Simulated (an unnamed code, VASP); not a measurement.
# Ga37N35 (Ga_N) in two plane-wave programs

Aim: how closely do two programs agree when they are given the same cell, functional and k mesh? The cell is taken from a series of runs on this material, whose earlier steps may have relaxed, scaled, displaced or heated it; both programs get it as it stands.

Main program and level: unnamed code; plane waves, with VASP 6.6.1 beside it; r2SCAN.

### 1. The starting structure

The cell holds 72 atoms: 37 Ga and 35 N. Its edges and angles: a = 9.549 Å, b = 9.549 Å, c = 10.367 Å, α = 90.0°, β = 90.0°, γ = 120.0°. It derives from GaN (GaN (P6_3mc)). Nearest the centre at fractional (0.556, 0.444, 0.438): Ga19 at 0.05 Å, Ga31 at 2.13 Å, Ga14 at 2.14 Å, Ga18 at 2.15 Å, Ga17 at 2.22 Å, Ga20 at 3.10 Å, N69 at 3.25 Å, N65 at 3.26 Å. The cell carries charge −2.

As a file:

```xyz
72
Lattice="9.5493 0.0000 0.0000 -4.7746 8.2699 0.0000 0.0000 0.0000 10.3672" Properties=species:S:1:pos:R:3 pbc="T T T"
Ga    1.6233    0.9312    2.6030
Ga    0.0215    1.8491    5.1638
Ga    1.5656    0.8948    7.7958
Ga   -0.0117    1.8318    0.0287
Ga    0.0300    3.6891    2.6008
Ga   -1.6002    4.5991    5.1896
Ga   -0.0301    3.6566    7.7972
Ga   -1.5977    4.5908    0.0304
Ga   -1.5924    6.4274    2.6014
Ga   -3.1861    7.3470    5.1875
Ga   -1.5923    6.4270    7.7912
Ga   -3.1895    7.3500    0.0311
Ga    4.7475    0.9261    2.5993
Ga    3.1848    1.6699    5.2773
Ga    4.8027    0.8943    7.7973
Ga    3.1778    1.8148   10.2595
Ga    3.1906    3.6686    2.3183
Ga    1.4316    4.6816    5.2747
Ga    3.1670    3.6769    4.4887
Ga    3.1821    3.6700    7.6394
Ga    1.5672    4.6038   10.2610
Ga    1.5904    6.3930    2.6006
Ga   -0.0132    7.3477    5.1896
Ga    1.5885    6.4588    7.7963
Ga   -0.0041    7.3495    0.0304
Ga    7.9613    0.9119    2.6279
Ga    6.3437    1.8450    5.1618
Ga    7.9589    0.9128    7.7665
Ga    6.3692    1.8305    0.0287
Ga    6.3422    3.6875    2.5986
Ga    4.9154    4.6676    5.2734
Ga    6.3956    3.6555    7.7961
Ga    4.7880    4.6029   10.2584
Ga    4.7763    6.3921    2.6016
Ga    3.1799    7.3187    5.1635
Ga    4.7778    6.4579    7.7949
Ga    3.1783    7.3563    0.0280
N     1.5561    0.8467    4.5432
N     0.0023    1.8340    1.9732
N     1.5488    0.8998    9.7279
N    -0.0021    1.8314    7.1319
N    -0.0929    3.6789    4.5410
N    -1.5896    4.5905    1.9634
N    -0.0397    3.6494    9.7294
N    -1.5926    4.5969    7.1453
N    -1.5986    6.4305    4.5568
N    -3.1827    7.3463    1.9641
N    -1.5967    6.4298    9.7418
N    -3.1764    7.3416    7.1447
N     4.8064    0.8431    4.5400
N     3.1857    1.7536    1.7973
N     4.8076    0.8999    9.7291
N     3.1843    1.7466    7.2557
N     1.5288    4.6263    1.7991
N     3.1766    3.6741    9.6560
N     1.5177    4.6308    7.2544
N     1.5382    6.5029    4.5408
N    -0.0005    7.3440    1.9634
N     1.5899    6.4716    9.7279
N    -0.0072    7.3414    7.1454
N     7.9578    0.9135    4.5668
N     6.3675    1.8314    1.9738
N     7.9535    0.9161    9.7328
N     6.3701    1.8301    7.1299
N     6.4429    3.6771    4.5395
N     4.8460    4.6277    1.7955
N     6.3941    3.6482    9.7280
N     4.8478    4.6300    7.2526
N     4.8145    6.4899    4.5422
N     3.1836    7.3435    1.9724
N     4.7655    6.4709    9.7270
N     3.1828    7.3475    7.1315
```

### 2. VASP: single point, r2SCAN

A single point takes one fixed geometry, so differences don't come from the geometry; what else differs is listed under the comparison.

Lines of VASP's logs that name or quote its potential files are left out.

INCAR

```
SYSTEM = Ga37N35
PREC = Accurate
ENCUT = 580
EDIFF = 1E-06
NELM = 120
ISMEAR = 0
SIGMA = 0.01
LREAL = Auto
ALGO = Normal
METAGGA = R2SCAN
LASPH = .TRUE.
NELECT = 658
NBANDS = 384
LORBIT = 11
LWAVE = .FALSE.
LCHARG = .FALSE.
ISIF = 2
ISYM = 0
GGA_COMPAT = .FALSE.
EFERMI = MIDGAP
LMIXTAU = .TRUE.
KPAR = 4
```

POSCAR

```
Ga37N35
1.0
    9.5492592266      0.0000000000      0.0000000000
   -4.7746296133      8.2699010776      0.0000000000
    0.0000000000      0.0000000000     10.3671611136
Ga N
37 35
Direct
    0.2262900000      0.1126000000      0.2510800000
    0.1140500000      0.2236000000      0.4980900000
    0.2180500000      0.1082000000      0.7519700000
    0.1095200000      0.2215000000      0.0027700000
    0.2261900000      0.4460900000      0.2508700000
    0.1104900000      0.5561300000      0.5005800000
    0.2179300000      0.4421600000      0.7521100000
    0.1102500000      0.5551200000      0.0029300000
    0.2218500000      0.7772100000      0.2509300000
    0.1105500000      0.8884000000      0.5003800000
    0.2218300000      0.7771500000      0.7515300000
    0.1103700000      0.8887600000      0.0030000000
    0.5531500000      0.1119900000      0.2507200000
    0.4344800000      0.2019300000      0.5090400000
    0.5570100000      0.1081400000      0.7521200000
    0.4425000000      0.2194500000      0.9896200000
    0.5559200000      0.4436100000      0.2236200000
    0.4329700000      0.5661000000      0.5087900000
    0.5539500000      0.4446100000      0.4329700000
    0.5551200000      0.4437800000      0.7368800000
    0.4424600000      0.5566900000      0.9897600000
    0.5530700000      0.7730400000      0.2508500000
    0.4428600000      0.8884900000      0.5005800000
    0.5568500000      0.7810000000      0.7520200000
    0.4439300000      0.8887100000      0.0029300000
    0.8888400000      0.1102700000      0.2534800000
    0.7758600000      0.2231000000      0.4979000000
    0.8886500000      0.1103800000      0.7491400000
    0.7776600000      0.2213500000      0.0027700000
    0.8871000000      0.4458900000      0.2506600000
    0.7969500000      0.5644100000      0.5086600000
    0.8907600000      0.4420300000      0.7520000000
    0.7796900000      0.5565900000      0.9895100000
    0.8866500000      0.7729400000      0.2509500000
    0.7754900000      0.8849800000      0.4980600000
    0.8907800000      0.7808900000      0.7518800000
    0.7776000000      0.8895300000      0.0027000000
    0.2141500000      0.1023800000      0.4382300000
    0.1111300000      0.2217700000      0.1903300000
    0.2165900000      0.1088000000      0.9383400000
    0.1105000000      0.2214500000      0.6879300000
    0.2127000000      0.4448500000      0.4380200000
    0.1110800000      0.5550800000      0.1893900000
    0.2164900000      0.4412900000      0.9384800000
    0.1111500000      0.5558600000      0.6892200000
    0.2213800000      0.7775800000      0.4395400000
    0.1108700000      0.8883200000      0.1894500000
    0.2215400000      0.7774900000      0.9396800000
    0.1112400000      0.8877500000      0.6891700000
    0.5543000000      0.1019500000      0.4379200000
    0.4396300000      0.2120500000      0.1733600000
    0.5578600000      0.1088200000      0.9384500000
    0.4390600000      0.2112000000      0.6998700000
    0.4398100000      0.5594200000      0.1735400000
    0.5547900000      0.4442700000      0.9314000000
    0.4389100000      0.5599600000      0.6997500000
    0.5542500000      0.7863300000      0.4380000000
    0.4439700000      0.8880400000      0.1893900000
    0.5577700000      0.7825500000      0.9383400000
    0.4431100000      0.8877200000      0.6892300000
    0.8885700000      0.1104600000      0.4405100000
    0.7775300000      0.2214500000      0.1903900000
    0.8882800000      0.1107800000      0.9388100000
    0.7777300000      0.2213000000      0.6877400000
    0.8970200000      0.4446400000      0.4378700000
    0.7872600000      0.5595800000      0.1731900000
    0.8901600000      0.4411400000      0.9383500000
    0.7875900000      0.5598600000      0.6995700000
    0.8965500000      0.7847600000      0.4381300000
    0.7773800000      0.8879800000      0.1902500000
    0.8902700000      0.7824600000      0.9382500000
    0.7775300000      0.8884600000      0.6878900000
```

KPOINTS

```
Points of the shifted mesh
8
Reciprocal
 0.2500000000  0.2500000000  0.2500000000 1
 0.2500000000  0.2500000000  0.7500000000 1
 0.2500000000  0.7500000000  0.2500000000 1
 0.2500000000  0.7500000000  0.7500000000 1
 0.7500000000  0.2500000000  0.2500000000 1
 0.7500000000  0.2500000000  0.7500000000 1
 0.7500000000  0.7500000000  0.2500000000 1
 0.7500000000  0.7500000000  0.7500000000 1
```

PAW data sets: Ga_d and N (PBE family, release 64).

Run with:

```console
$ mpirun -np 8 vasp_std
```

Numbers of over 12 decimals in the logs are rounded to 6 here.

What it wrote:

```text
[banner, memory and clock lines left out]
running    8 mpi-ranks, on    1 nodes
[...]
|                                                                             |
|           W    W    AA    RRRRR   N    N  II  N    N   GGGG   !!!           |
|           W    W   A  A   R    R  NN   N  II  NN   N  G    G  !!!           |
|           W    W  A    A  R    R  N N  N  II  N N  N  G       !!!           |
|           W WW W  AAAAAA  RRRRR   N  N N  II  N  N N  G  GGG   !            |
|           WW  WW  A    A  R   R   N   NN  II  N   NN  G    G                |
|           W    W  A    A  R    R  N    N  II  N    N   GGGG   !!!           |
|                                                                             |
|     For optimal performance we recommend to set                             |
|       NCORE = 2 up to number-of-cores-per-socket                            |
|     NCORE specifies how many cores store one orbital (NPAR=cpu/NCORE).      |
|     This setting can greatly improve the performance of VASP for DFT.       |
[...]
DAV:   5    -0.946656651864E+03   -0.68211E+02   -0.67429E+02 10528   0.494E+01BRMIX: very serious problems
 the old and the new charge density differ
 old charge density:   656.00000 new  658.00001
BRMIX: very serious problems
 the old and the new charge density differ
 old charge density:   656.00000 new  658.00001
BRMIX: very serious problems
 the old and the new charge density differ
 old charge density:   656.00000 new  658.00001
BRMIX: very serious problems
 the old and the new charge density differ
 old charge density:   656.00000 new  658.00001
    0.437E+01
DAV:   6    -0.824072692725E+03    0.12258E+03   -0.23945E+02  9976   0.591E+01    0.141E+01
DAV:   7    -0.772133871531E+03    0.51939E+02   -0.53700E+01  7088   0.199E+01    0.101E+01
DAV:   8    -0.807624462355E+03   -0.35491E+02   -0.25787E+01  6928   0.354E+01    0.481E+00
DAV:   9    -0.773236302353E+03    0.34388E+02   -0.12067E+01  7200   0.154E+01    0.438E+00
[...]
DAV:  28    -0.769012343697E+03   -0.19167E-04   -0.65519E-06  5088   0.264E-02    0.403E-03
DAV:  29    -0.769012341188E+03    0.25095E-05   -0.36434E-06  5040   0.115E-02    0.137E-03
DAV:  30    -0.769012340675E+03    0.51266E-06   -0.45364E-06  5192   0.682E-03
   1 F= -.76901234E+03 E0= -.76901234E+03  d E =0.000000E+00
```

OUTCAR, selected parts (step 2):

```text
 POSITION                                       TOTAL-FORCE (eV/Angst)
 -----------------------------------------------------------------------------------
      1.62328      0.93119      2.60299        -0.022286     -0.014782     -0.011834
      0.02149      1.84915      5.16378        -0.026723      0.004196      0.010820
      1.56560      0.89480      7.79579        -0.011494     -0.013105      0.016539
     -0.01175      1.83178      0.02872         0.006057     -0.014385      0.002159
      0.03003      3.68912      2.60081        -0.016296     -0.003431      0.005672
     -1.60022      4.59914      5.18959         0.013432      0.006962      0.018676
     -0.03008      3.65662      7.79725        -0.020457      0.015290      0.014042
     -1.59769      4.59079      0.03038         0.026826      0.002201      0.010865
     -1.59239      6.42745      2.60143        -0.006359     -0.001385     -0.002719
     -3.18611      7.34698      5.18752         0.020941     -0.014803      0.016698
     -1.59229      6.42695      7.79123        -0.015625      0.000489      0.011443
     -3.18955      7.34996      0.03110         0.005309     -0.005425      0.001094
      4.74746      0.92615      2.59925        -0.006848      0.010036      0.004484
      3.18482      1.66994      5.27730        -0.041394      0.030989     -0.037441
[...]
-----------------------------------------------------------------------------------
    total drift:                                0.016549     -0.020650      0.094459

  FREE ENERGIE OF THE ION-ELECTRON SYSTEM (eV)
  ---------------------------------------------------
  free  energy   TOTEN  =      -769.0123406752 eV

  energy  without entropy=     -769.0123406752  energy(sigma->0) =     -769.01234068

[... 1 further part left out ...]
```

The cell is charged against a uniform background.

The run ends at a pressure of 10.49 GPa, with forces up to 0.11 eV/Å.

(Continued in part 2 of 2.)

[Lines on the potential files, build, host, timing and source positions are cut from VASP's logs without a mark.]

[Logs are printed without paths, hosts, clocks, repeated set-up lines and the standing remarks that a program may print on its own settings, such as how far it seeks lower states.]

[Hosts, paths, dates, database ids (printed as entryN), source tags and the programs' standing remarks are cut or masked in the printed files.]

[VASP runs that did not converge can be left out without a line of their own.]
